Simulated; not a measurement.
## TiNi under changes of volume

One of the cells (13.684 Å³/atom); the others are scaled copies at fixed shape and fractional positions:

```
Ni Ti
1.0
     2.88370    0.00000    0.00000
     0.00000    4.10620    0.00000
    -0.64457    0.00000    4.62268
Ni Ti
2 2
Direct
  0.03870 0.75000 0.17480
  0.96130 0.25000 0.82520
  0.58870 0.25000 0.28160
  0.41130 0.75000 0.71840
```

| Item | Value |
| --- | --- |
| Program | unnamed code |
| Functional | PBEsol |
| Potentials or basis | all-electron LAPW, scalar-relativistic |
| Cutoff | 296 eV (chosen from the basis error) |
| Basis error allowed | 0.001 eV/atom |
| k mesh | 9 × 7 × 6 |
| Occupations | fermi-dirac, width 0.05 eV |
| Spin | collinear spin, ferromagnetic start |
| Starting moments | [1.0, 1.0, 1.0, 1.0] μB |

```csv
volume (Å³/atom),energy over the lowest point (meV/atom),pressure (GPa),largest force (eV/Å)
12.863,4.83,4.8,0.247
13.137,0.00,0.9,0.161
13.411,1.60,-2.7,0.109
13.684,8.97,-5.9,0.143
13.958,?,?,?
14.232,38.67,-11.3,0.201
14.505,59.99,-13.6,0.227
```

Q: What does the run at 13.958 Å³/atom give?

A: Energy over the lowest point 21.50 meV/atom; pressure -8.7 GPa; largest force 0.173 eV/Å.

Worked out: A Birch-Murnaghan fit of order 3 (a polynomial in V^(-2/3)) to the other rows has its minimum at 13.20 Å³/atom with B0 = V·E''(V) = 176 GPa and B' = 4.2 at fixed shape and positions, which overstates the stiffness. It gives 21.49 meV/atom at 13.958 Å³/atom, against the run's 21.50, and -dE/dV = -8.7 GPa, against -8.7.

Energies are extrapolated to zero smearing.

Caveats: the starting moments weren't kept.

The runs don't all hold the same shells in valence.

Run times: 7 timed runs behind this (PBEsol single point; inputs of 4 atoms) needed 41 to 53 s of wall time each (median 51 s), on 4 threads of Arm Neoverse V2. Launch command: `dft run input.yaml --threads 4 --pin off --max-ram 12288MiB --backend cpu --events-out ev --progress --plain --runs-dir out`. The hosts were shared with other jobs. The program was a development build.
